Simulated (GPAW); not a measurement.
# CdH2O2 (P-3m1) in GPAW: convergence with plane-wave cutoff (eV)

Aim: find how far plane-wave cutoff (eV) must go before the results for CdH2O2 settle, at PBE. This setting moves, with any that are tied to it; all else stays.

All numbers are computed with GPAW 26.7.0; they aren't measurements. Logs are shortened: lines on timing, memory, paths and dates and some standing lists are left out, and cuts for length are marked. The log counts tension as positive stress, the text compression.

## Step 1: The crystal as given

The structure is trigonal, space group P-3m1 (No. 164). Conventional cell: a = 3.516 Å, b = 3.516 Å, c = 4.643 Å, α = 90.00°, β = 90.00°, γ = 120.00°. Cd (site symmetry -3m) is surrounded by 6 O at 2.32 Å. O (site symmetry 3m) has 1 H at 0.97 Å as nearest neighbours. H (site symmetry 3m) has 1 O at 0.97 Å as nearest neighbours.

The cell comes from a database or a generator and needn't be the stable form of this composition.

## Step 2: With plane-wave cutoff (eV) 300

File run.py:

```python
from ase.dft.bandgap import bandgap
from ase.io import read, write
from ase.units import GPa
from gpaw import GPAW, PW

atoms = read('POSCAR')

calc = GPAW(mode=PW(300),
            xc='PBE',
            kpts={'size': (5, 5, 4), 'gamma': True},
            occupations={'name': 'fermi-dirac', 'width': 0.05},
            nbands=26,
            convergence={'density': 1e-05, 'energy': 1e-05},
            maxiter=100,
            txt='gpaw.txt')
atoms.calc = calc
energy = atoms.get_potential_energy()
forces = atoms.get_forces()
stress = atoms.get_stress()
calc.write('gs.gpw')
write('result.traj', atoms)
print(f'Energy: {energy:.6f} eV')
print('Forces (eV/A):')
print(forces.round(4))
print('Stress (GPa):', (stress / GPa).round(3))
print('Fermi level:', round(calc.get_fermi_level(), 4), 'eV')
print(f'Gap: {bandgap(calc)[0]:.4f} eV, direct: {bandgap(calc, direct=True)[0]:.4f} eV')
```

File POSCAR:

```
CdH2O2
1.0
    3.5155259648      0.0000000000      0.0000000000
   -1.7577629824      3.0445347932      0.0000000000
    0.0000000000      0.0000000000      4.6429792900
Cd O H
1 2 2
Direct
    0.0000000000      0.0000000000      0.0000000000
    0.3333333333      0.6666666667      0.2406280000
    0.6666666667      0.3333333333      0.7593720000
    0.3333333333      0.6666666667      0.4490392800
    0.6666666667      0.3333333333      0.5509607200
```

Potentials or basis: GPAW PAW data sets (gpaw-data 1.2.1), pw.

Launch:

```console
$ OMP_NUM_THREADS=1 python run.py
```

gpaw.txt:

```text
__  _  _
 | _ |_)|_||  |
 |__||  | ||/\| - 26.7.0

Input parameters:
  mode=PW(ecut=300.0),
  convergence={'density': 1e-05, 'energy': 1e-05},
  kpts=MonkhorstPack(size=(5, 5, 4), gamma=True),
  maxiter=100,
  nbands=26,
  occupations=Occupations(name='fermi-dirac', width=0.05),
  xc=XC(name='PBE')

Diagonalizing LCAO Hamiltonian
Converting LCAO to pw mode

            O
         H
            H
         O

       Cd

Atoms  # Å, Bohr magnetons
|   | symbol |         x |        y |        z |    initial magnetic moments |
|---|--------|-----------|----------|----------|-----------------------------|
| 0 |     Cd |  0.000000 | 0.000000 | 0.000000 | ( 0.0000,  0.0000,  0.0000) |
| 1 |      O | -0.000000 | 2.029690 | 1.117231 | ( 0.0000,  0.0000,  0.0000) |
| 2 |      O |  1.757763 | 1.014845 | 3.525748 | ( 0.0000,  0.0000,  0.0000) |
| 3 |      H | -0.000000 | 2.029690 | 2.084880 | ( 0.0000,  0.0000,  0.0000) |
| 4 |      H |  1.757763 | 1.014845 | 2.558099 | ( 0.0000,  0.0000,  0.0000) |

Unit cell  # Å
| periodic |         x |        y |        z |  lengths |     angles |
|----------|-----------|----------|----------|----------|------------|
|      yes |  3.515526 | 0.000000 | 0.000000 | 3.515526 |  90.000000 |
|      yes | -1.757763 | 3.044535 | 0.000000 | 3.515526 |  90.000000 |
|      yes |  0.000000 | 0.000000 | 4.642979 | 4.642979 | 120.000000 |

Number of symmetries: 12
Symmetry operations  # r_c * U_cc + t_c -> r_c
|    | kind |            matrix            |
|----|------|------------------------------|
|  0 |  σ   |  1, 1, 0,  0,-1, 0,  0, 0, 1 |
|  1 |  S6  |  1, 1, 0, -1, 0, 0,  0, 0,-1 |
|  2 |  E   |  1, 0, 0,  0, 1, 0,  0, 0, 1 |
|  3 |  C2  |  1, 0, 0, -1,-1, 0,  0, 0,-1 |
|  4 |  C2  |  0, 1, 0,  1, 0, 0,  0, 0,-1 |
|  5 |  C3  |  0, 1, 0, -1,-1, 0,  0, 0, 1 |
|  6 |  S6  |  0,-1, 0,  1, 1, 0,  0, 0,-1 |
|  7 |  σ   |  0,-1, 0, -1, 0, 0,  0, 0, 1 |
|  8 |  σ   | -1, 0, 0,  1, 1, 0,  0, 0, 1 |
|  9 |  i   | -1, 0, 0,  0,-1, 0,  0, 0,-1 |
| 10 |  C3  | -1,-1, 0,  1, 0, 0,  0, 0, 1 |
| 11 |  C2  | -1,-1, 0,  0, 1, 0,  0, 0,-1 |

BZ-sampling:
  Number of BZ points: 100
  Number of IBZ points: 17

  Monkhorst-Pack size: [5, 5, 4]
  Monkhorst-Pack shift: [0.0, 0.0, 0.125]

K-points  # in reciprocal-cell coordinates
|     |                                coordinates |     weight |
|-----|--------------------------------------------|------------|
|   0 | (  0.00000000,   0.00000000,   0.00000000) | 0.01000000 |
|   1 | (  0.00000000,   0.00000000,   0.25000000) | 0.02000000 |
|   2 | (  0.00000000,   0.00000000,   0.50000000) | 0.01000000 |
|   3 | (  0.20000000,   0.00000000,  -0.25000000) | 0.06000000 |
|   4 | (  0.20000000,   0.00000000,   0.00000000) | 0.06000000 |
|   5 | (  0.20000000,   0.00000000,   0.25000000) | 0.06000000 |
|   6 | (  0.20000000,   0.00000000,   0.50000000) | 0.06000000 |
|   7 | (  0.40000000,  -0.20000000,   0.00000000) | 0.06000000 |
|   8 | (  0.40000000,  -0.20000000,   0.25000000) | 0.12000000 |
|   9 | (  0.40000000,  -0.20000000,   0.50000000) | 0.06000000 |
| ... |                                            |            |
|  16 | (  0.40000000,   0.40000000,   0.50000000) | 0.06000000 |

Plane wave coefficients: 595
Cutoff: 300.0 eV

Spin-components: 1 (collinear spins)
Bands:           26
Projectors:      22
Spin-degeneracy: 2
Datatype:        complex128

Parallelization:
  kpt:    1
  domain: 1
  band:   1

Density:
  Valence electrons: 26.0
  Components: 1
  Grid points: [15 15 20]
  Charge: 0.0  # |e|

Potential:
  Grid points: [15 15 20]

species:
  Cd:
    name:    Cadmium
    Z:       48.0
    valence: 12
    core:    36
    charge:  0.0  # [|e|]
    compensation charges:
      type: gauss
      rc: 0.38  # [Å]
      lmax: 2
    cutoffs:
      filter: 2.12  # [Å]
      core: 2.62  # [Å]
    projectors
    | kind |    occ | energy [eV] | rcut [Å] |
    |------|--------|-------------|----------|
    |   5s |  2.000 |      -5.655 |    1.191 |
    |   5p |  0.000 |      -1.186 |    1.228 |
    |   4d | 10.000 |     -11.739 |    1.164 |
    |    s |        |      21.556 |    1.191 |
    |    p |        |      26.026 |    1.228 |
    |    d |        |      15.473 |    1.164 |

    Using partial waves for Cd as LCAO basis

  O:
    name:    Oxygen
    Z:       8.0
    valence: 6
    core:    2
    charge:  0.0  # [|e|]
    compensation charges:
      type: gauss
      rc: 0.21  # [Å]
      lmax: 2
    cutoffs:
      filter: 1.17  # [Å]
      core: 0.83  # [Å]
    projectors
    | kind |    occ | energy [eV] | rcut [Å] |
    |------|--------|-------------|----------|
    |   2s |  2.000 |     -23.961 |    0.688 |
    |   2p |  4.000 |      -9.029 |    0.598 |
    |    s |        |       3.251 |    0.688 |
    |    p |        |      18.182 |    0.598 |
    |    d |        |       0.000 |    0.619 |

    Using partial waves for O as LCAO basis

  H:
    name:    Hydrogen
    Z:       1.0
    valence: 1
    core:    0
    charge:  0.0  # [|e|]
    compensation charges:
      type: gauss
      rc: 0.15  # [Å]
      lmax: 2
    cutoffs:
      filter: 0.85  # [Å]
      core: 0.53  # [Å]
    projectors
    | kind |    occ | energy [eV] | rcut [Å] |
    |------|--------|-------------|----------|
    |   1s |  1.000 |      -6.494 |    0.476 |
    |    s |        |      20.717 |    0.476 |
    |    p |        |       0.000 |    0.476 |

    Using partial waves for H as LCAO basis

Reference energy: -156279.803263  # eV

eigensolver:
  PPCG
  Converge bands: occupied
  niter=2

density mixing:
  MSR1-Mixer
  Pratt-step length: 0.05
  Maximum mixing coefficient: 0.75
  Old densities: 10
  SVD Regularization: 0.005
  Good broyden scale: 1.0
  Trust region scale: 1.0
  Backstep threshold: 4.0
  History deletion threshold: 6.0
  Fourier metric: weight=20.0, sigma=0.015

occupation numbers:
  Fermi-Dirac:
    width: 0.0500  # eV

poisson solver:
  ecut: 2400.0  # eV

xc functional:
  name: PBE with 2 nearest neighbor stencil

convergence criteria:
- Maximum integral of absolute [dens]ity change: 1e-05 electrons / valence electron
- Maximum [total energy] change in last 3 cyles: 1e-05 eV / valence electron
- Maximum integral of absolute [eigenst]ate change: 4e-08 eV^2 / valence electron
maximum number of iterations: 100

SCF iterations
|iter     | |      energy | eigst |  dens |
|---------|-|-------------|-------|-------|
|iter:   1| |   -9.392562 | -0.05 |       |
|iter:   2| |   -9.166067 | -2.29 | -0.92 |
|iter:   3| |   -8.194310 | -1.79 | -0.95 |
|iter:   4| |   -8.155329 | -2.64 | -1.60 |
|iter:   5| |   -8.155435 | -4.63 | -2.50 |
|iter:   6| |   -8.155760 | -5.62 | -2.83 |
|iter:   7| |   -8.155780 | -6.68 | -3.43 |
|iter:   8| |   -8.155781c| -8.15c| -4.24 |
|iter:   9| |   -8.155781c| -7.96c| -4.80 |
|iter:  10| |   -8.155781c| -8.90c| -5.51c|

Converged in 10 steps
Energy contributions relative to reference atoms: (reference = -156279.803263)

Energy contributions:
  Kinetic:          -6.608794
  Coulomb:          18.711779
  Zero:              0.426899
  External:          0.000000
  Xc:              -20.685664
  Entropy:          -0.000001
  Spinorbit:         0.000000
  ----------------------------
  Free energy:      -8.155781
  Extrapolated:     -8.155781

dipole moment: (-5.692119, -9.859040, -15.035242)  # |e|*Ang

Fermi level: 3.455
Eigenvalues  # (at kpt = [0.000, 0.000, 0.000])
| band index |      eig [eV] | occ [0-2] |
|------------|---------------|-----------|
|          0 |       -17.093 |     2.000 |
|        ... |               |           |
|          5 |        -2.936 |     2.000 |
|          6 |        -2.936 |     2.000 |
|          7 |        -2.234 |     2.000 |
|          8 |        -1.815 |     2.000 |
|          9 |         1.821 |     2.000 |
|         10 |         1.824 |     2.000 |
[... 8 lines left out ...]
|         19 |        17.261 |     0.000 |
|         20 |        20.085 |     0.000 |
|        ... |               |           |
|         25 |        21.775 |     0.000 |

Gap: 1.094 eV
Transition (v -> c):
  (s=0, k=11, n=12, [0.40, 0.00, 0.00]) -> (s=0, k=0, n=13, [0.00, 0.00, 0.00])
Direct/indirect transitions are different
Direct gap: 1.364 eV
Transition at: (s=0, k=0, n=12, [0.00, 0.00, 0.00])

Forces  # eV/Ang
|        x |        y |        z |
|----------|----------|----------|
| -0.00000 | -0.00000 |  0.00000 |  # Cd   0
|  0.00000 | -0.00000 | -1.37724 |  # O    1
|  0.00000 |  0.00000 |  1.37724 |  # O    2
| -0.00000 | -0.00000 |  1.43868 |  # H    3
|  0.00000 |  0.00000 | -1.43868 |  # H    4

Stress tensor  # eV/Ang^3
|         x |         y |        z |
|-----------|-----------|----------|
|  0.751276 | -0.000000 | 0.000000 |
| -0.000000 |  0.751276 | 0.000000 |
|  0.000000 |  0.000000 | 0.663380 |

# Writing to gs.gpw (mode='')
```

It took 7.2 s on 1 thread of Arm Neoverse V1, shared host; peak memory 0.13 GiB.

What came out:

```yaml
Free_energy: -8.1558 eV
Pressure: -115.7 GPa
Largest_force: 1.439 eV/Å
Band_gap_on_the_k_mesh: 1.09 eV, indirect (least direct gap 1.36 eV)
```

## Step 3: With plane-wave cutoff (eV) 350

Changes to run.py since step 2:

```diff
@@ -7,3 +7,3 @@
 
-calc = GPAW(mode=PW(300),
+calc = GPAW(mode=PW(350),
             xc='PBE',
```

POSCAR is that of step 2.

Potentials or basis: GPAW PAW data sets (gpaw-data 1.2.1), pw.

Launch:

```console
$ OMP_NUM_THREADS=1 python run.py
```

Wall time 8.4 s (1 thread of Arm Neoverse V1, shared host); peak memory 0.14 GiB.

What came out:

```yaml
Free_energy: -15.4505 eV
Pressure: -73.7 GPa
Largest_force: 1.162 eV/Å
Band_gap_on_the_k_mesh: 1.43 eV, indirect (least direct gap 1.90 eV)
```

## Step 4: With plane-wave cutoff (eV) 400

Changes to run.py since step 3:

```diff
@@ -7,3 +7,3 @@
 
-calc = GPAW(mode=PW(350),
+calc = GPAW(mode=PW(400),
             xc='PBE',
```

POSCAR is that of step 3.

Launch:

```console
$ OMP_NUM_THREADS=1 python run.py
```

Wall time 11 s (1 thread of Arm Neoverse V1, shared host); peak memory 0.14 GiB.

What came out:

* Free energy: -19.3310 eV
* Pressure: -43.2 GPa
* Largest force: 0.943 eV/Å
* Band gap on the k mesh: 1.60 eV, indirect (least direct gap 1.89 eV)

## Step 5: With plane-wave cutoff (eV) 500

Changes to run.py since step 4:

```diff
@@ -7,3 +7,3 @@
 
-calc = GPAW(mode=PW(400),
+calc = GPAW(mode=PW(500),
             xc='PBE',
```

POSCAR is that of step 4.

Launch:

```console
$ OMP_NUM_THREADS=1 python run.py
```

It took 12 s on 1 thread of Arm Neoverse V1, shared host; peak memory 0.15 GiB.

What came out:

| Item | Value |
| --- | --- |
| Free energy | -22.3738 eV |
| Pressure | -10.7 GPa |
| Largest force | 0.458 eV/Å |
| Band gap on the k mesh | 1.76 eV, indirect (least direct gap 2.04 eV) |

## Step 6: With plane-wave cutoff (eV) 600

Changes to run.py since step 5:

```diff
@@ -7,3 +7,3 @@
 
-calc = GPAW(mode=PW(500),
+calc = GPAW(mode=PW(600),
             xc='PBE',
```

POSCAR is that of step 5.

Potentials or basis: GPAW PAW data sets (gpaw-data 1.2.1), pw.

Launch:

```console
$ OMP_NUM_THREADS=1 python run.py
```

It took 15 s on 1 thread of Arm Neoverse V1, shared host; peak memory 0.16 GiB.

The run converged. Its results:

```
Free energy            : -23.0647 eV
Pressure               : -0.3 GPa
Largest force          : 0.377 eV/Å
Band gap on the k mesh : 1.77 eV, indirect (least direct gap 2.08 eV)
```

## Step 7: With plane-wave cutoff (eV) 700

Changes to run.py since step 6:

```diff
@@ -7,3 +7,3 @@
 
-calc = GPAW(mode=PW(600),
+calc = GPAW(mode=PW(700),
             xc='PBE',
```

POSCAR is that of step 6.

Launch:

```console
$ OMP_NUM_THREADS=1 python run.py
```

It took 24 s on 1 thread of Arm Neoverse V1, shared host; peak memory 0.17 GiB.

It converged, with:

```yaml
Free_energy: -23.2133 eV
Pressure: 2.7 GPa
Largest_force: 0.356 eV/Å
Band_gap_on_the_k_mesh: 1.78 eV, indirect (least direct gap 2.09 eV)
```

## Step 8: With plane-wave cutoff (eV) 800

Changes to run.py since step 7:

```diff
@@ -7,3 +7,3 @@
 
-calc = GPAW(mode=PW(700),
+calc = GPAW(mode=PW(800),
             xc='PBE',
```

POSCAR is that of step 7.

Launch:

```console
$ OMP_NUM_THREADS=1 python run.py
```

Wall time 26 s (1 thread of Arm Neoverse V1, shared host); peak memory 0.18 GiB.

The run converged. Its results:

| Item | Value |
| --- | --- |
| Free energy | -23.2375 eV |
| Pressure | 3.4 GPa |
| Largest force | 0.359 eV/Å |
| Band gap on the k mesh | 1.78 eV, indirect (least direct gap 2.09 eV) |

## Step 9: With plane-wave cutoff (eV) 1000

Changes to run.py since step 8:

```diff
@@ -7,3 +7,3 @@
 
-calc = GPAW(mode=PW(800),
+calc = GPAW(mode=PW(1000),
             xc='PBE',
```

POSCAR is that of step 8.

Potentials or basis: GPAW PAW data sets (gpaw-data 1.2.1), pw.

Launch:

```console
$ OMP_NUM_THREADS=1 python run.py
```

Wall time 36 s (1 thread of Arm Neoverse V1, shared host); peak memory 0.21 GiB.

Results (log left out):

| Quantity | Value |
| --- | --- |
| Free energy | -23.2403 eV |
| Pressure | 3.5 GPa |
| Largest force | 0.360 eV/Å |
| Band gap on the k mesh | 1.78 eV, indirect (least direct gap 2.09 eV) |

## Step 10: With plane-wave cutoff (eV) 1200

Changes to run.py since step 9:

```diff
@@ -7,3 +7,3 @@
 
-calc = GPAW(mode=PW(1000),
+calc = GPAW(mode=PW(1200),
             xc='PBE',
```

POSCAR is that of step 9.

Launch:

```console
$ OMP_NUM_THREADS=1 python run.py
```

It took 47 s on 1 thread of Arm Neoverse V1, shared host; peak memory 0.24 GiB.

Results (log left out):

```
Free energy            : -23.2414 eV
Pressure               : 3.5 GPa
Largest force          : 0.360 eV/Å
Band gap on the k mesh : 1.78 eV, indirect (least direct gap 2.09 eV)
```

## Step 11: Result

```csv
plane-wave cutoff (eV),"energy less the tightest run, at zero smearing (meV/atom)",pressure (GPa),largest force (eV/Å),gap on the mesh (eV),SCF cycles,CPU time (s),peak memory (GiB)
300,3017.13,-115.67,1.439,1.094,10,7.2,0.13
350,1558.19,-73.68,1.162,1.428,10,8.4,0.14
400,782.08,-43.15,0.943,1.595,10,11,0.14
500,173.53,-10.69,0.458,1.756,11,12,0.15
600,35.35,-0.34,0.377,1.772,11,15,0.16
700,5.63,2.69,0.356,1.779,11,24,0.17
800,0.78,3.39,0.359,1.778,11,26,0.18
1000,0.23,3.50,0.360,1.779,11,36,0.21
1200,0.00,3.50,0.360,1.779,11,47,0.24
```

Against the tightest run, the energy stays within 1 meV/atom from 800 on; the pressure stays within 0.1 GPa from 1000 on; the largest force stays within 0.005 eV/Å from 700 on; the gap on the mesh stays within 0.01 eV from 600 on. The tightest run that finished is the yardstick and may itself not be fully converged.

Caveats: an odd mesh through Γ misses points on the zone boundary, where band edges often lie.
